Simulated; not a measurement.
Settings compared: GdSi

input.yaml:

```yaml
crystal:
  lattice:
    - [8.03209749, 0.0, 0.0]
    - [0.0, 3.88659628, 0.0]
    - [0.0, 0.0, 5.7956424]
  atoms:
    - { symbol: Gd, position: [0.1791, 0.25, 0.3857], spin: 7.0 }
    - { symbol: Gd, position: [0.3209, 0.75, 0.8857], spin: 7.0 }
    - { symbol: Gd, position: [0.6791, 0.25, 0.1143], spin: 7.0 }
    - { symbol: Gd, position: [0.8209, 0.75, 0.6143], spin: 7.0 }
    - { symbol: Si, position: [0.5371, 0.25, 0.6269] }
    - { symbol: Si, position: [0.9629, 0.75, 0.1269] }
    - { symbol: Si, position: [0.0371, 0.25, 0.8731] }
    - { symbol: Si, position: [0.4629, 0.75, 0.3731] }
kpoints:
  mp_grid: { grid: [3, 5, 3], shift: [0, 0, 0] }
magnetization:
  spin_polarized: true
scf:
  occupations: { method: fermi_dirac, width: 0.0168 }
hamiltonian:
  pseudopotentials: { kind: paw }
  xc: pbe
basis:
  ecutwfc: 420
output:
  forces: true
  stress: true
  eigenvalues: true
relax:
  max_steps: 40
  cell: {}
```

Run with:

```bash
dft run input.yaml --threads 1 --pin off --max-ram 2560MiB --backend cpu --events-out ev --progress --plain --runs-dir out
```

Origin of the cell: a database entry, scaled a little.

Output of this run (shortened):

```
Pseudopotentials: kind: paw
Pseudopotential: Gd, paw, valence charge 18, recommended cutoff 420 eV (normal), Gd.paw
Pseudopotential: Si, paw, valence charge 4, recommended cutoff 420 eV (normal), Si.paw
Functional definition: PBE
  exchange = pbe_x(kappa = kappa, mu = beta*pi^2/3)
  correlation = pbe_c(beta = beta)
Crystal: 8 atoms, lattice volume = 180.926 Å³
Basis set: ecut = 420 eV, 3577 PW (Γ), exchange–correlation on 108×54×80 points (8 copies of the dense FFT grid, shifted against one another)
Bands: 70, of which v1, the nominal top of the filled ones, is band 44 counted from 1 (43 counted from 0)
Symmetry: 8 space group operations
Space group: Pnma (ITA 62), of the structure as read, at distance tolerance 5.7e-5 Å
Magnetic group: BNS 62.441 (UNI 539), of the structure as read, at distance tolerance 5.7e-5 Å
[… 6 lines left out …]
Initial density: superposition of atomic densities (chi_scale 0.1, normalization cell)
Starting moments: Σ|m| = 28 μB on 4 of 8 sites
Functional: x = pbe(κ = 0.804, μ = 0.219515), c = pbe(β = 0.066725)
SCF iter   1: F=—  HF=-39877.735487 eV  Δρ=3.42e-2  dr2=3.92e0  dr2_m=5.06e-1  M=28.540 μB ∫|m|=28.691 μB  defer=1
SCF iter   2: F=—  HF=-39878.070372 eV  Δρ=2.73e-2  dr2=2.30e0  dr2_m=3.81e-1  M=28.721 μB ∫|m|=28.884 μB  defer=159
SCF iter   3: F=—  HF=-39878.541679 eV  Δρ=1.17e-2  dr2=5.53e-1  dr2_m=2.37e-2  M=28.978 μB ∫|m|=29.270 μB  defer=162
SCF iter   4: F=—  HF=-39878.582881 eV  Δρ=2.30e-3  dr2=2.34e-2  dr2_m=1.27e-3  M=28.983 μB ∫|m|=29.365 μB  defer=170
SCF iter   5: F=—  HF=-39878.591892 eV  Δρ=1.18e-3  dr2=3.76e-3  dr2_m=1.01e-3  M=28.978 μB ∫|m|=29.334 μB  defer=178
SCF iter   6: F=—  HF=-39878.592791 eV  Δρ=2.24e-4  dr2=2.06e-4  dr2_m=7.03e-6  M=28.978 μB ∫|m|=29.337 μB  defer=178
SCF iter   7: F=—  HF=-39878.592790 eV  Δρ=4.01e-5  dr2=1.61e-5  dr2_m=1.44e-7  M=28.978 μB ∫|m|=29.337 μB  defer=178
SCF iter   8: F=—  HF=-39878.592786 eV  Δρ=1.37e-5  dr2=6.03e-7  dr2_m=1.07e-7  M=28.978 μB ∫|m|=29.337 μB  defer=178
SCF iter   9: F=—  HF=-39878.592786 eV  Δρ=4.60e-6  dr2=5.71e-8  dr2_m=6.69e-9  M=28.978 μB ∫|m|=29.337 μB  defer=178
SCF iter  10: F=-39878.592787 eV  HF=-39878.592787 eV  Δρ=1.09e-6  dr2=3.74e-9  dr2_m=3.62e-10  M=28.978 μB ∫|m|=29.337 μB
relax step   1: F+E_penalty+E_count = -39878.592787 eV  Δ(F+E_penalty+E_count) = +0.000e0 eV  max|allowed force component| = 1.128e-1 eV/Å  Δτ_max = 0.0000 Å  P = -1.072 GPa  Ω = 180.926 Å³ […]
relax step   2: F+E_penalty+E_count = -39878.599166 eV  Δ(F+E_penalty+E_count) = -6.379e-3 eV  max|allowed force component| = 6.391e-2 eV/Å  Δτ_max = 0.0068 Å  P = +0.693 GPa  Ω = 177.066 Å³ […]
relax step   3: F+E_penalty+E_count = -39878.606718 eV  Δ(F+E_penalty+E_count) = -7.553e-3 eV  max|allowed force component| = 8.839e-3 eV/Å  Δτ_max = 0.0058 Å  P = +0.021 GPa  Ω = 178.499 Å³ […]
relax step   4: F+E_penalty+E_count = -39878.606251 eV  Δ(F+E_penalty+E_count) = +4.677e-4 eV  max|allowed force component| = 8.792e-3 eV/Å  Δτ_max = 0.0000 Å  P = +0.018 GPa  Ω = 178.499 Å³  stress off target by 4.39e-2 GPa […]
SCF 4 converged in 7 iterations: F = -39878.606251 eV  dr2 = 5.61e-13
basis re-selected at this cell: Δ(F+E_penalty+E_count) = +4.677e-4 eV, ΔP = -0.003 GPa vs the last step (what re-selecting the basis moved, of the pressure what is left beyond the Pulay corre […]
SCF converged after 7 iterations
Magnetization: 28.9923 μB (58.4962 up, 29.5038 down)
Absolute magnetization: 29.3485 μB (∫|ρ↑−ρ↓|, with the PAW one-centre terms)
Spin contamination: 0.0883 ħ² per cell (⟨S²⟩ above its minimum at these occupations)
Per-site moments (μB) at R_I (Å): [(7.038777, 1.233875), (7.038777, 1.233875), (7.038777, 1.233875), (7.038777, 1.233875), (-0.035883, 1.026314), (-0.035883, 1.026314), (-0.035883, 1.026314), (-0.035883, 1.026314)]
Free energy (F): -39878.606251 eV
Harris-Foulkes:  -39878.606251 eV  (|F-HF|=0.00e0)
Internal energy: -39878.601367 eV  (E = F + TS)
E sigma→0 (E₀):  -39878.603809 eV
Entropy (-TS):   -0.004884 eV (-0.611 meV/atom)
Fermi energy:    12.278655 eV
--- Per-component energies (eV) ---
  E_band       = 3.140995
  E_kinetic    = 1782.479756
  E_local      = -8825.279829  (includes V_loc(G=0)·N_el)
  E_nonlocal   = 1251.743429
  E_hartree    = 3710.858757
  E_xc         = -1160.488706
  E_vxc        = -1207.624729  (∫ρ·V_xc dr)
  E_paw        = -27844.763954  (= ΣΔE_a)
  E_vpaw       = -419.895146  (= ΣTr[D̂ρ^β])
  E_aug_tail   = 0.000026  (compensation charges beyond the density's cutoff)
  E_ewald      = -8793.150846
  E_smearing   = -0.004884  (= −TS)
  Σ components = -39878.606251   (vs F -39878.606251, Δ=0.00e0)
--- Forces (eV/Å), atoms counted from 1 ---
  atom   1  Gd     0.002332     0.000000    -0.007709
  atom   2  Gd    -0.002332     0.000000    -0.007709
  atom   3  Gd     0.002332     0.000000     0.007709
  atom   4  Gd    -0.002332     0.000000     0.007709
  atom   5  Si    -0.004749     0.000000    -0.008792
  atom   6  Si     0.004749     0.000000    -0.008792
  atom   7  Si    -0.004749    -0.000000     0.008792
  atom   8  Si     0.004749     0.000000     0.008792
  max |Σ_I F_I| component: 1.73e-18 eV/Å
--- Stress (GPa, compression-positive) ---
       -0.023851       0.000000       0.000000
        0.000000       0.043926      -0.000000
        0.000000      -0.000000       0.034660
  P = ⅓ Tr σ = 0.0182 GPa (0.182 kbar)
--- Relaxed structure (3 steps of the walk, 3 accepted, 1 SCFs on fresh bases) ---
  F+E_penalty+E_count = -39878.606251 eV   max|allowed force component| = 8.792e-3 eV/Å   (the final SCF, on the basis selected at the relaxed cell)
  cell:  # Å, volume = 178.4991 Å³
    - [7.990191, 0.0, 0.0]
    - [0.0, 3.886171, 0.0]
    - [0.0, 0.0, 5.748532]
  atoms:
    - { symbol: Gd, position: [0.179174, 0.250000, 0.385485] }
    - { symbol: Gd, position: [0.320826, 0.750000, 0.885485] }
    - { symbol: Gd, position: [0.679174, 0.250000, 0.114515] }
    - { symbol: Gd, position: [0.820826, 0.750000, 0.614515] }
    - { symbol: Si, position: [0.536316, 0.250000, 0.625380] }
    - { symbol: Si, position: [0.963684, 0.750000, 0.125380] }
    - { symbol: Si, position: [0.036316, 0.250000, 0.874620] }
    - { symbol: Si, position: [0.463684, 0.750000, 0.374620] }
```

The same input was run again with these changes:

1. `hamiltonian.hubbard` default → { sites: [{ species: Gd, l: f, u_eff: 5.0 }], double_counting: fll }; `scf.n_extra_bands` default → 1
2. `hamiltonian.dispersion` default → d4
3. `scf.mixing.algorithm` default → msr1; `scf.mixing.beta` default → 0.9; `scf.mixing.ndim` default → 2; `scf.lower_state_search` default → light
4. `scf.convergence.dr2_threshold` default → 0.0001; `accuracy` default → low

| run | end | SCF iterations | volume (Å³/atom) | max force component (eV/Å) | moment (μB) | ΔE(σ→0) (meV/atom) |
| --- | --- | --- | --- | --- | --- | --- |
| base | converged | 33 | 22.31 | 0.009 | 28.99 | 0 |
| 1 | input refused | 0 | – | – | – | – |
| 2 | converged | 42 | 21.62 | 0.004 | 28.99 | – |
| 3 | converged | 39 | 22.31 | 0.009 | 28.99 | 0.00 |
| 4 | converged | 21 | 22.31 | 0.009 | 28.99 | 0.00 |

Energies are compared only where functional, datasets, charge and starting cell are the same.

Caveats of the base run: f shells without a U or exact exchange are poorly placed; no spin-orbit coupling, though heavy elements are present; one start, so the magnetic state may not be the lowest; the k mesh is coarse if the cell is a metal; the relaxation held the start's symmetry, so the end may be a saddle point.

Run 4: the SCF threshold is loose for forces.

Time of the base run: 110 s of wall time on 1 CPU thread(s) of a shared host, from the program's own first density.
